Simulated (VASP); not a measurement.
TaSeS: single point with PBEsol

TaSeS:

```
Ta Se S
1.0
     3.37503    0.00000    0.00000
    -1.68751    2.92286    0.00000
     0.00000    0.00000    6.09740
Ta Se S
1 1 1
Direct
  0.00000 0.00000 0.01067
  0.66667 0.33333 0.73250
  0.33333 0.66667 0.25684
```

The cell comes from a database or a generator and needn't be the stable form of this composition.

The cell isn't the ideal one: the same crystal in its conventional cell.

| Quantity | Value |
| --- | --- |
| Program | VASP 6.6.1 |
| Task | single point |
| Functional | PBEsol |
| Potentials or basis | VASP PAW PBE potentials, release 64 (Ta_pv, Se, S) |
| Cutoff | 520 eV |
| k mesh | 15 × 15 × 8 |
| Occupations | gaussian, width 0.1 eV |
| Spin | no spin polarisation |

* Pressure: 0.2 GPa
* Largest force: 0.042 eV/Å
* Band gap on the k mesh: none (metal or under the smearing width)

Forces in eV/Å, atoms in the order of the input:
```
Ta   0.000  0.000  0.022
Se   0.000  0.000 -0.042
S    0.000  0.000  0.020
```

Stress tensor (GPa, compression positive):
```
0.18 0.00 0.00
0.00 0.18 0.00
0.00 0.00 0.27
```

Levels at points of the mesh, in eV from the Fermi level:
```tsv
k point	band 10	band 11	band 12	band 13	band 14	band 15
(0.00, 0.00, 0.00)	-0.11	-0.10	-0.10	0.22	0.22	3.85
(0.00, 0.00, 0.50)	-0.28	-0.28	0.19	0.19	0.91	4.30
```

Wall time 120 s on 1 thread of Intel(R) Xeon(R) 6975P-C (Granite Rapids), on a shared host, peak memory 0.37 GiB.

Caveat: the PAW data sets were made with another functional, which shifts forces and pressure a little; this functional lacks dispersion, which binds the layers, so the pressure and a relaxed spacing across them are unreliable. Spin-orbit coupling is left out, which matters for the levels of Ta.
